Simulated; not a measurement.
PH11SN2O8: checking a database structure before trusting its electric field gradients

The cell is a Materials Project structure (computed, not necessarily an observed phase).

```cif
data_PH11SN2O8
_symmetry_space_group_name_H-M 'Pc'
_symmetry_Int_Tables_number 7
_cell_length_a 7.6632
_cell_length_b 7.4764
_cell_length_c 9.8268
_cell_angle_alpha 90.000
_cell_angle_beta 127.776
_cell_angle_gamma 90.000
loop_
_atom_site_label
_atom_site_type_symbol
_atom_site_symmetry_multiplicity
_atom_site_Wyckoff_symbol
_atom_site_fract_x
_atom_site_fract_y
_atom_site_fract_z
H1 H 2 a 0.9677 0.7600 0.9717
H2 H 2 a 0.7335 0.4977 0.7767
H3 H 2 a 0.5055 0.4544 0.5752
H4 H 2 a 0.6386 0.2832 0.7122
H5 H 2 a 0.4979 0.9450 0.7550
H6 H 2 a 0.4996 0.4368 0.7439
H7 H 2 a 0.0954 0.8320 0.3764
H8 H 2 a 0.8957 0.2842 0.1196
H9 H 2 a 0.3531 0.7891 0.7768
H10 H 2 a 0.4921 0.9498 0.9257
H11 H 2 a 0.2680 0.0076 0.7259
P P 2 a 0.8441 0.0636 0.2451
S S 2 a 0.1487 0.5750 0.2477
N27 N 2 a 0.5959 0.4182 0.7038
N28 N 2 a 0.4015 0.9226 0.7942
O31 O 2 a 0.8294 0.7802 0.8457
O32 O 2 a 0.6455 0.0582 0.6607
O33 O 2 a 0.9355 0.4804 0.1226
O34 O 2 a 0.1557 0.6487 0.3927
O35 O 2 a 0.8440 0.1525 0.0998
O36 O 2 a 0.0715 0.9714 0.3792
O37 O 2 a 0.3406 0.5485 0.8219
O38 O 2 a 0.1675 0.2743 0.6566
```

One atom of each set is listed.

The numbers come from a DFT calculation (PBE, plane waves and PAW, scalar-relativistic, 420 eV cutoff, Γ-centred 4×3×3 k-points, Fermi–Dirac smearing 0.02 eV).

(1) Do the atoms and the cell lie near the calculated equilibrium?

## Answers

(1) Nearly. The largest force is 0.24 eV/Å, on atom 46 (O: 1 S at 1.50 Å; also 2 H at 1.52–2.10 Å), and the pressure is 0.6 GPa. Relaxing the atoms is still advisable, since electric field gradients respond to shifts of a few hundredths of an ångström.

Time and hardware: the run behind this (46 atoms in its input) needed 1.9 min of wall time on one thread of Intel Xeon Platinum 8488C (Sapphire Rapids). Launch command: `dft run input.yaml --threads 1 --pin off --max-ram 2560MiB --backend cpu --events-out ev --progress --plain --runs-dir out`. The host was shared, and the program was a development build.
